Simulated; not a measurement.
SiO2: excitons and shallow donors from band masses and screening

Level of theory: DFT PBE, scalar-relativistic, plane waves, PAW.

Plane waves to 420 eV, a k mesh through Γ of 6×6×6 on the computed 12-atom cell and Gaussian smearing (0.02 eV); no spin polarisation.

Relaxed cell: Fddd, a = 4.759 Å, b = 9.522 Å, c = 14.855 Å, α = 90.00°, β = 90.00°, γ = 90.00°, 12 atoms in the primitive cell. This form isn't the usual stable structure of the compound.

The calculation gives a Kohn–Sham gap of 5.60 eV, an electron mass of 0.517 mₑ and a hole mass of 2.4 mₑ (harmonic means over x, y, z and over the bands degenerate at each edge), and ε∞ = 2.46 (independent particles, mean of the diagonal). Masses and screening differ among the axes, which the isotropic model averages.

Q: Estimate the binding energy and radius of a Wannier–Mott exciton and of a shallow donor, and say whether the hydrogenic model can hold.

A: The reduced mass is μ = mₙmₕ/(mₙ + mₕ) = 0.425 mₑ, with mₙ and mₕ the band masses. With E_b = 13.606 eV × μ/ε² and a = 0.529 Å × ε/μ (μ in mₑ) the exciton has E_b = 953 meV and a = 3.1 Å. For a donor μ is the electron mass: 1158 meV and 2.5 Å. The radius isn't large against the shortest lattice vector (5.32 Å), so the continuum picture is doubtful and the numbers are only a scale. In a polar crystal the ions screen too, so a state bound more weakly than an optical phonon feels the larger static constant, which lowers the energy and widens the orbit. The other way, the small Kohn–Sham gap and the missing local fields make ε∞ too large and the masses tend to be too light, which underbinds.

Timing: 3 of the runs behind this (inputs of 12 atoms) took 17 s to 9.8 min of wall time each, on 2 threads of Arm Neoverse V1. Of these: PBE single point, 70 s. Launch command: `dft run input.yaml --threads 2 --pin off --max-ram 5120MiB --backend cpu --events-out ev --progress --plain --runs-dir out`. The hosts were shared, and the program was a development build.
